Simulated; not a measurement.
**MgF2: what symmetry allows forces and stress to be**

```xyz
3
Lattice="3.2449 0.0000 0.0000 0.0000 1.4154 3.4956 0.0000 -1.4154 3.4956" Properties=species:S:1:pos:R:3 pbc="T T T"
Mg    1.6224    0.2250    0.0901
F     0.0000    0.0000    3.9308
F     1.6224    0.0000    2.0965
```

Level of theory: DFT PBE, scalar-relativistic, plane waves, PAW.

Plane waves to 420 eV, a k mesh through Γ of 8×8×8 on the computed 3-atom cell and Gaussian smearing (0.02 eV); no spin polarisation.

This distorted cell has space group Pm, with 2 operations.

Task: Without a calculation: in which directions can each atom feel a force?

Result: A force must be left unchanged by every operation that keeps its atom in place, so it lies in the space that those operations leave fixed. Atoms that the group maps onto each other feel forces of one size.
```json
{"atom": "Mg1", "site symmetry": "m", "operations at the site": "2", "equivalent to atom": "1", "allowed force (Cartesian)": "in the plane normal to (1.00, 0.00, 0.00)"}
{"atom": "F2", "site symmetry": "m", "operations at the site": "2", "equivalent to atom": "2", "allowed force (Cartesian)": "in the plane normal to (1.00, 0.00, 0.00)"}
{"atom": "F3", "site symmetry": "m", "operations at the site": "2", "equivalent to atom": "3", "allowed force (Cartesian)": "in the plane normal to (1.00, 0.00, 0.00)"}
```

That leaves 6 independent force components of 9, tied by 2 conditions that the forces sum to zero, so 4 remain. A relaxation in this cell that keeps the symmetry moves the atoms in these directions alone.

Task: And the stress tensor?

Result: It must be invariant under the point group, which leaves 4 independent components: xz, xy vanish.

Task: Do the computed values obey this?

Result: Yes. Forces (eV/Å):
```
Mg1  0.000 -0.850  0.341
F2   0.000  0.251  0.110
F3   0.000  0.599 -0.451
```

Stress (GPa, compression positive, xx yy zz yz xz xy): 2.42 3.60 2.63 -3.68 0.00 0.00. The program imposes the same operations on density, forces and stress, so this confirms the analysis and is no independent test of the calculation.

This form isn't the usual stable structure of the compound.

Time and hardware: the PBE single point behind this (3 atoms in its input) took 17 s on one thread (processor not recorded). Launch command: `dft run input.yaml --threads 1 --pin off --max-ram 1331MiB --backend cpu --events-out ev --progress --plain --runs-dir out`. The program was a development build.
